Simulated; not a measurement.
**One structure, 5 elements: Li3Sb, Na3Sb, K3Sb, Rb3Sb, Cs3Sb**

Plane-wave DFT with scalar-relativistic PAW potentials, cutoff 420 eV, Γ-centred meshes chosen by cell and gap, Gaussian smearing with energies taken to zero width. Every cell was relaxed (cell and atoms) in a run of its own, within the symmetry of its start. Functional: PBE.

All members share space group Fm-3m and the same sites; only the element on one set of sites changes (Li, Na, K, Rb, Cs). Members needn't be the stable form of their composition. Energies over the elements, where given, are against the elements' standard states in the same functional (H₂, N₂, O₂ and halogens uncorrected, Hg as a solid). The first member:

Space group Fm-3m (No. 225). a = 6.550 Å, b = 6.550 Å, c = 6.550 Å, α = 90.00°, β = 90.00°, γ = 90.00°
```json
{"atom": "Li", "site": "8c", "symmetry": "-43m", "x": "0.2500", "y": "0.7500", "z": "0.7500"}
{"atom": "Li", "site": "4b", "symmetry": "m-3m", "x": "0.5000", "y": "0.0000", "z": "0.0000"}
{"atom": "Sb", "site": "4a", "symmetry": "m-3m", "x": "0.0000", "y": "0.0000", "z": "0.0000"}
```

```csv
compound,V (Å³/atom),a (Å),gap on mesh (eV),energy over elements (eV/atom)
Li3Sb,17.56,6.550,0.72,-0.644
Na3Sb,26.69,7.531,0.40,-0.422
Rb3Sb,45.01,8.964,0.42,-0.333
Cs3Sb,50.84,9.335,0.63,-0.343
```

**Question.** Predict the member with K.

**Answer.** V (Å³/atom) 39.13, a (Å) 8.555, gap on mesh (eV) 0.67, energy over elements (eV/atom) -0.391. Interpolating linearly in period between Na and Rb would give 35.85 Å³/atom (8.4 % too small) and a gap of 0.41 eV, with -0.378 eV/atom over the elements. Over the whole series the volume grows at each step down the group; the gap has no steady trend; binding against the elements is strongest for Li.

Spin-orbit coupling is left out, which matters for the bands of heavy elements.

Cost: 11 timed runs behind this needed 2.2 to 19 s of wall time each (median 4.6 s), on 1 to 4 threads of various Arm Neoverse and Intel Xeon processors (where recorded). Launch command of the longest: `dft run input.yaml --threads 1 --pin off --max-ram 2560MiB --backend cpu --events-out ev --progress --plain --runs-dir out`. Some hosts were shared with other jobs. The program was a development build.
